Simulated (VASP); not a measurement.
The system is PH4I.

```
CELL_PARAMETERS angstrom
6.35891 0.00000 0.00000
0.00000 6.35891 0.00000
0.00000 0.00000 4.65285
ATOMIC_POSITIONS crystal
I 0.00000 0.50000 0.60723
I 0.50000 0.00000 0.39277
P 0.00000 0.00000 0.00000
P 0.50000 0.50000 0.00000
H 0.50000 0.32122 0.82346
H 0.50000 0.67878 0.82346
H 0.82122 0.00000 0.82346
H 0.17878 0.00000 0.82346
H 0.32122 0.50000 0.17654
H 0.00000 0.82122 0.17654
H 0.00000 0.17878 0.17654
H 0.67878 0.50000 0.17654
```

The cell comes from a database or a generator and needn't be the stable form of this composition.

```yaml
Program: VASP 6.6.1
Task: single point
Functional: PBE
Potentials_or_basis: VASP PAW PBE potentials, release 64 (I, P, H)
Cutoff: 520 eV
k_mesh: 4 × 4 × 6
Occupations: fermi-dirac, width 0.05 eV
Spin: no spin polarisation
```

On this cell: pressure 1.1 GPa; largest force 0.296 eV/Å; band gap on the k mesh 3.72 eV, indirect (least direct gap 3.79 eV).

The same run follows on a disturbed copy (atoms moved at random, drawn with an rms of 0.05 Å):

```
I P H
1.0
     6.35891    0.00000    0.00000
     0.00000    6.35891    0.00000
     0.00000    0.00000    4.65285
I P H
2 2 8
Cartesian
  0.0126 3.1385 2.7494
  3.1567 -0.0095 1.7921
  0.0293 0.0107 0.0272
  3.2011 3.1970 -0.0274
  3.1620 2.0191 3.8998
  3.1358 4.3111 3.8609
  5.2642 0.0132 3.8525
  1.1402 0.0355 3.8298
  2.0758 3.1379 0.8245
  0.0313 5.1865 0.8078
  0.0513 1.1459 0.8786
  4.4121 3.1553 0.8289
```

Problem. What does the disturbed cell give?

Solution. The energy moves by +10.1 meV/atom; pressure 1.0 GPa; largest force 2.508 eV/Å; band gap on the k mesh 3.62 eV, indirect (least direct gap 3.69 eV).

Forces on the atoms (eV/Å):
```
I   -0.041  0.035  0.001
I    0.047 -0.032  0.062
P    0.090 -0.047  0.268
P    0.865 -1.006  2.129
H    0.062 -0.433 -0.630
H    0.027  1.156 -0.979
H   -0.405  0.038 -0.187
H    0.334 -0.041 -0.183
H   -0.060  0.142  0.084
H    0.012  0.021  0.029
H   -0.074  0.003  0.013
H   -0.856  0.164 -0.608
```

Stress tensor (GPa, compression positive):
```
 0.05 -0.07 -0.78
-0.07  1.91 -0.29
-0.78 -0.29  1.05
```

Caveats: spin-orbit coupling is left out, which moves the levels of the heavy elements.

A k mesh can miss the band edges.

Of two timed runs behind this (PBE single point; inputs of 12 atoms), the shorter took 2.1 min of wall time and the longer 4.1 min, on one MPI rank of Intel Xeon Platinum 8488C (Sapphire Rapids). Launch command: `mpirun -np 1 vasp_std > vasp.out`. The hosts were shared, so the times are rough.
